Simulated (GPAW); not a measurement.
Write an ASE script for GPAW 26.7.0 that does the following.

| Property | Result |
| --- | --- |
| Task | equation of state |
| Functional | r2SCAN |
| Potentials or basis | GPAW PAW data sets (gpaw-data 1.2.1) |
| Cutoff | 600 eV |
| Basis | pw |
| k mesh | 8 × 8 × 5 |
| Occupations | fermi-dirac, width 0.05 eV |
| Spin | collinear spin, ferromagnetic start |
| Starting moments | [1.0, 1.0] μB |
| Ranks | 4 |
| Maxiter | 150 |
| Eos scales | [0.94, 0.96, 0.98, 1.0, 1.02, 1.04, 1.06] |

Crystal: Ni.

```
Ni
1.0
     2.44802    0.00000    0.00000
    -1.22401    2.12005    0.00000
     0.00000    0.00000    4.07281
Ni
2
Direct
  0.66667 0.33333 0.75000
  0.33333 0.66667 0.25000
```

This isn't the form of Ni at room conditions, which is fcc.

The input as run:

run.py

```python
from ase import Atoms
from ase.eos import EquationOfState
from ase.io import Trajectory
from ase.units import GPa
from ase.parallel import parprint
from gpaw import GPAW, PW

atoms = Atoms(['Ni', 'Ni'],
              cell=[[2.4480228978, 0.0, 0.0],
                    [-1.2240114489, 2.1200500186, 0.0],
                    [0.0, 0.0, 4.07280757]],
              scaled_positions=[[0.6666666667, 0.3333333333, 0.75],
                                [0.3333333333, 0.6666666667, 0.25]],
              pbc=True)
atoms.set_initial_magnetic_moments([1.0, 1.0])

traj = Trajectory('eos.traj', 'w')
volumes, energies = [], []
for x in [0.94, 0.96, 0.98, 1.0, 1.02, 1.04, 1.06]:
    a = atoms.copy()
    a.set_cell(atoms.cell * x**(1 / 3), scale_atoms=True)
    calc = GPAW(mode=PW(600),
                xc='MGGA_X_R2SCAN+MGGA_C_R2SCAN',
                kpts={'size': (8, 8, 5), 'gamma': True},
                occupations={'name': 'fermi-dirac', 'width': 0.05},
                nbands=29,
                convergence={'density': 1e-05, 'energy': 1e-05},
                maxiter=150,
                txt=f'eos-{x:.2f}.txt')
    a.calc = calc
    energies.append(a.get_potential_energy(force_consistent=True))
    volumes.append(a.get_volume())
    p = -a.get_stress()[:3].mean() / GPa
    calc.write(f'eos-{x:.2f}.gpw')
    traj.write(a)
    parprint(f'{x:.2f} {volumes[-1]:10.4f} A^3 {energies[-1]:14.6f} eV {p:9.3f} GPa', flush=True)

v0, e0, B = EquationOfState(volumes, energies, eos='birchmurnaghan').fit()
parprint(f'V0 = {v0:.4f} A^3, E0 = {e0:.6f} eV, B0 = {B / GPa:.2f} GPa')
```

Potentials or basis: GPAW PAW data sets (gpaw-data 1.2.1), pw.

Command:

```sh
$ OMP_NUM_THREADS=1 mpirun -n 4 gpaw python run.py
```

It gave:

```yaml
Equilibrium_volume: "10.74 Å³/atom (rough: see the caveat)"
Bulk_modulus_at_fixed_shape_and_positions: 213 GPa (rough)
```

Caveat: the k mesh is coarse (spacing up to 0.37 Å⁻¹), so the values aren't converged; the stock nickel data set gives pressures a few GPa off other programs; the cell was scaled at fixed shape and fractional positions, which overstates the stiffness of a crystal with free parameters, most of all of layers and chains; the PAW data sets were made with another functional, which shifts forces and pressure a little.

It took 4.1 min on 4 MPI ranks on Arm Neoverse V2 (shared host), peak memory 0.68 GiB a rank.
